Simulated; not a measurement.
TaSiAs: do energies and stresses tell the same story?

All numbers below come from DFT PBE, scalar-relativistic, plane waves, PAW.

Settings: cutoff 420 eV, Γ-centred mesh 10×10×6 on the computed 6-atom cell, Gaussian smearing of 0.10 eV; no spin polarisation.

Relaxed cell: P4/nmm, a = 3.514 Å, b = 3.514 Å, c = 7.923 Å, α = 90.00°, β = 90.00°, γ = 90.00°, 6 atoms in the primitive cell. Whether it is the stable form of this composition wasn't checked.

Energies at zero smearing and pressures from the stress tensor, at volumes with shape and atoms relaxed:
```csv
V (Å³/atom),E − E(first) (meV/atom),P (GPa)
14.350,0.00,26.98
14.839,-69.00,18.49
15.328,-114.07,11.29
15.817,-138.88,5.18
16.307,-146.50,0.00
16.796,-139.55,-4.39
17.285,-120.28,-8.09
17.937,-78.96,-12.04
```

Task: Check P = −dE/dV between neighbouring volumes, and get the bulk modulus from the pressures alone.

Result: With 1 eV/Å³ = 160.2 GPa:
```
middle V (Å³/atom)  −ΔE/ΔV (GPa) mean P (GPa)
            14.594        22.597        22.733
            15.084        14.762        14.888
            15.573         8.126         8.236
            16.062         2.496         2.592
            16.551        -2.279        -2.194
            17.040        -6.310        -6.239
            17.611       -10.149       -10.064
```

The two differ by 0.14 GPa at most. The mean of two end pressures misses the average over a step by about ΔV² P″/12, up to 0.12 GPa here; with that taken off 0.03 GPa remains. The stress is the derivative of the free energy, not of the energy at zero smearing, and with free energies 0.01 GPa remains. Around V = 16.307 Å³/atom, the two neighbours give B = −V ΔP/ΔV = 16.307 × 9.57 / 0.978 = 159.5 GPa, against B0 = 158.0 GPa from the Birch–Murnaghan fit of the energies.

Spin–orbit coupling is left out, which can shift energies with elements as heavy as these.

Wall-clock times with 6 atoms in the input, where recorded: PBE fixed-volume relaxation (7 runs), 50 to 82 s each on one thread (processor not recorded); PBE cell relaxation, 84 s on one thread of Intel Xeon 6975P-C (Granite Rapids); PBE single point, 85 s on one thread (processor not recorded). This isn't a like-for-like benchmark. Some hosts were shared with other jobs. The program was a development build.
